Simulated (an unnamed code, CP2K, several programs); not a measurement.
Energy against volume for a 7-atom cell of Ba4Sb2O started from a crystallographic database, at fixed shape and fractional coordinates, computed by several methods (PBE and r2SCAN, where shown, with plane waves in the unnamed code); the cell shown is that of r2SCAN. With free coordinates or axes held, a curve is too stiff, and on another method's shape its minimum isn't the method's own volume. It is tetragonal, I4/mmm (No. 139); conventional cell a = 5.274 Å, c = 18.373 Å, 36.51 Å³ an atom. Calculated for a static, non-magnetic cell. Energies count from each curve's lowest point; fits are third-order Birch-Murnaghan.

```cif
data_structure
_symmetry_space_group_name_H-M 'I4/mmm'
_symmetry_Int_Tables_number 139
_cell_length_a 5.2743
_cell_length_b 5.2743
_cell_length_c 18.3726
_cell_angle_alpha 90.000
_cell_angle_beta 90.000
_cell_angle_gamma 90.000
_cell_volume 511.09
loop_
_atom_site_label
_atom_site_type_symbol
_atom_site_symmetry_multiplicity
_atom_site_Wyckoff_symbol
_atom_site_fract_x
_atom_site_fract_y
_atom_site_fract_z
_atom_site_occupancy
Ba1 Ba 4 e 0.00000 0.00000 0.32922 1
Ba2 Ba 4 c 0.00000 0.50000 0.00000 1
Sb1 Sb 4 e 0.00000 0.00000 0.13758 1
O1 O 2 b 0.50000 0.50000 0.00000 1
```

light PBE (260 eV, its own mesh), on the shape of the cell shown:
```
V (Å³/atom)  E (meV/atom)
     33.586         40.77
     35.046         11.36
     36.506          0.00
     37.966          3.77
     39.427         14.62
     40.887         37.40
```
The points scatter about a smooth fit, as a low cutoff and a light mesh can make them, so no fit is quoted.

PBE, on the shape of its own relaxed cell:

| V (Å³/atom) | E (meV/atom) |
| --- | --- |
| 34.548 | 16.41 |
| 35.651 | 3.90 |
| 36.754 | 0.00 |
| 37.856 | 3.44 |
| 38.959 | 13.14 |

V₀ = 36.76 Å³ an atom and B₀ = 35 GPa.

Q: r2SCAN, on the shape of its own relaxed cell, gives
```
V (Å³/atom)  E (meV/atom)
     34.316         17.58
     35.411          4.17
     36.506          0.00
     37.601          3.73
     38.696         14.18
```
What equilibrium volume and bulk modulus follow?

A: V₀ = 36.51 Å³ an atom and B₀ = 38 GPa.

Q: PBE/DZVP (CP2K), on the shape of the cell shown, gives
```csv
V (Å³/atom),E (meV/atom)
32.125,127.55
34.316,42.87
36.506,4.50
38.696,0.00
40.887,20.50
```
What equilibrium volume and bulk modulus follow?

A: V₀ = 37.92 Å³ an atom and B₀ = 35 GPa.

PBE/SZV (CP2K), on the shape of the cell shown:
```
V (Å³/atom)  E (meV/atom)
     32.125        568.46
     34.316        347.99
     36.506        190.10
     38.696         77.74
     40.887          0.00
```
The lowest point is an end point, so the minimum isn't bracketed.

Wall-clock times with 7 atoms in the input, where recorded: PBE single point in the unnamed code (11 runs), 3 to 14 s each; r2SCAN single point in the unnamed code (5 runs), 28 to 35 s each. They ran on 2 threads of Arm Neoverse V2. The hosts were shared, so the times are rough. The unnamed code was a development build.
